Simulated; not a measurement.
YbAg, settings compared

The command:

```bash
dft run input.yaml --threads 1 --pin off --max-ram 2560MiB --backend cpu --events-out ev --progress --plain --runs-dir out
```

The input file (plane waves):

```yaml
crystal:
  lattice:
    - [7.71176717, 0.0, 0.0]
    - [0.0, 4.7449213, 0.0]
    - [0.0, 0.0, 6.12775597]
  atoms:
    - { symbol: Ag, position: [0.041, 0.25, 0.603] }
    - { symbol: Ag, position: [0.459, 0.75, 0.103] }
    - { symbol: Ag, position: [0.541, 0.25, 0.897] }
    - { symbol: Ag, position: [0.959, 0.75, 0.397] }
    - { symbol: Yb, position: [0.167, 0.25, 0.147] }
    - { symbol: Yb, position: [0.333, 0.75, 0.647] }
    - { symbol: Yb, position: [0.667, 0.25, 0.353] }
    - { symbol: Yb, position: [0.833, 0.75, 0.853] }
kpoints:
  mp_grid: { grid: [3, 4, 3], shift: [0, 0, 0] }
magnetization:
  spin_polarized: true
scf:
  occupations: { method: fermi_dirac }
hamiltonian:
  pseudopotentials: { kind: paw }
  xc: pbe
  hubbard:
    projectors: all-electron-ortho-atomic
    sites: [{ species: Yb, l: f, u_eff: 4.22 }]
basis:
  ecutwfc: 420
output:
  forces: true
  stress: true
  eigenvalues: true
  write_density: true
  write_potential: true
  elf: true
  volumetric_format: npy
```

Origin of the cell: a database entry, scaled a little.

The smearing width isn't typed, so it takes its default of 0.1 eV.

Output of this run (shortened):

```
SCF iter   1: F=—  HF=-85543.600411 eV  Δρ=5.44e-2  dr2=7.67e0  dr2_m=3.57e0  M=-0.710 μB ∫|m|=0.861 μB  defer=52
SCF iter   2: F=—  HF=-85542.781277 eV  Δρ=3.44e-2  dr2=2.06e0  dr2_m=1.47e0  M=-0.536 μB ∫|m|=0.717 μB
SCF iter   3: F=—  HF=-85543.364347 eV  Δρ=8.22e-3  dr2=4.71e-1  dr2_m=2.55e-3  M=-0.177 μB ∫|m|=0.391 μB
SCF iter   4: F=—  HF=-85543.716363 eV  Δρ=3.91e-3  dr2=9.08e-2  dr2_m=9.77e-3  M=-0.065 μB ∫|m|=0.245 μB
SCF iter   5: F=—  HF=-85543.755256 eV  Δρ=7.07e-3  dr2=2.17e-1  dr2_m=1.37e-2  M=-0.000 μB ∫|m|=0.101 μB
[… 9 lines left out …]
SCF iter   6: F=—  HF=-85543.731052 eV  Δρ=4.67e-5  dr2=1.02e-5  dr2_m=7.81e-9  M=-0.000 μB ∫|m|=0.000 μB
SCF iter   7: F=—  HF=-85543.731066 eV  Δρ=3.93e-5  dr2=1.35e-5  dr2_m=1.08e-9  M=-0.000 μB ∫|m|=0.000 μB  recentre
SCF iter   8: F=—  HF=-85543.731052 eV  Δρ=7.23e-6  dr2=9.81e-7  dr2_m=2.77e-9  M=-0.000 μB ∫|m|=0.000 μB
SCF iter   9: F=—  HF=-85543.731052 eV  Δρ=2.94e-6  dr2=1.73e-7  dr2_m=2.55e-10  M=-0.000 μB ∫|m|=0.000 μB
SCF iter  10: F=-85543.731052 eV  HF=-85543.731052 eV  Δρ=1.88e-6  dr2=4.99e-8  dr2_m=1.11e-11  M=-0.000 μB ∫|m|=0.000 μB
SCF 1 converged in 10 iterations: F = -85543.731052 eV  dr2 = 4.99e-8
SCF converged after 19 iterations (9 of them in the search for the orbital order of the open f shells)
Magnetization: -0.0000 μB (86.0000 up, 86.0000 down)
Absolute magnetization: 0.0000 μB (∫|ρ↑−ρ↓|, with the PAW one-centre terms)
Spin contamination: 0.0000 ħ² per cell (⟨S²⟩ above its minimum at these occupations)
Per-site moments (μB) at R_I (Å): [(1.864e-7, 1.138821), (1.864e-7, 1.138821), (1.864e-7, 1.138821), (1.864e-7, 1.138821), (-1.166e-7, 1.220334), (-1.166e-7, 1.220334), (-1.166e-7, 1.220334), (-1.166e-7, 1.220334)]
Free energy (F): -85543.731052 eV
Harris-Foulkes:  -85543.731052 eV  (|F-HF|=5.26e-8)
Internal energy: -85543.628372 eV  (E = F + TS)
E sigma→0 (E₀):  -85543.679712 eV
Entropy (-TS):   -0.102680 eV (-12.835 meV/atom)
Fermi energy:    11.835943 eV
--- Per-component energies (eV) ---
  E_band       = -1290.262849
  E_kinetic    = 3512.760659
  E_local      = -36157.114822  (includes V_loc(G=0)·N_el)
  E_nonlocal   = 2566.827068
  E_hartree    = 15937.143387
  E_xc         = -1386.074675
  E_vxc        = -1744.099273  (∫ρ·V_xc dr)
  E_hubbard    = 0.403196  (on-site DFT+U / exact-exchange correction)
  E_vhub       = -116.948663  (the Hubbard potential's part of the band-sum identity)
  E_paw        = -45051.563231  (= ΣΔE_a)
  E_vpaw       = -1225.950585  (= ΣTr[D̂ρ^β])
  E_aug_tail   = 0.001255  (compensation charges beyond the density's cutoff)
  E_ewald      = -24966.011209
  E_smearing   = -0.102680  (= −TS)
[… 7 lines left out …]
  atom   5  Yb     0.298118     0.000000    -0.421175
  atom   6  Yb    -0.298118     0.000000    -0.421175
  atom   7  Yb     0.298118     0.000000     0.421175
  atom   8  Yb    -0.298118     0.000000     0.421175
  max |Σ_I F_I| component: 2.22e-16 eV/Å
--- Stress (GPa, compression-positive) ---
       -1.422522       0.000000      -0.000000
        0.000000       1.001250       0.000000
       -0.000000       0.000000       0.461606
  P = ⅓ Tr σ = 0.0134 GPa (0.134 kbar)
Occupation matrices written to <dir>
```

The same input was run again with these changes:

1. `hamiltonian.hubbard` { projectors: all-electron-ortho-atomic, sites: [{ species: Yb, l: f, u_eff: 4.22 }] } → { sites: [{ species: Yb, l: f, u_eff: 8.0 }], double_counting: amf }; `kpoints.mp_grid.shift` [0, 0, 0] → [0.5, 0.5, 0.5]
2. `scf.initial_density.chi_scale` default → 0.3

```csv
run,end,SCF iterations,P (GPa),max force component (eV/Å),moment (μB),ΔE(σ→0) (meV/atom)
base,converged,19,0.01,0.717,0.00,0
1,cut by time,93,–,–,–,–
2,converged,19,0.01,0.717,0.00,0.00
```

Energies are compared only where functional, datasets, charge and starting cell are the same.

Caveats of the base run: no spin-orbit coupling, though heavy elements are present; the k mesh is coarse if the cell is a metal.

The base run ran for 5.2 min on 1 thread of Intel(R) Xeon(R) Platinum 8488C (Sapphire Rapids), with other jobs on the host, peak memory 1 GiB, from the program's own first density.
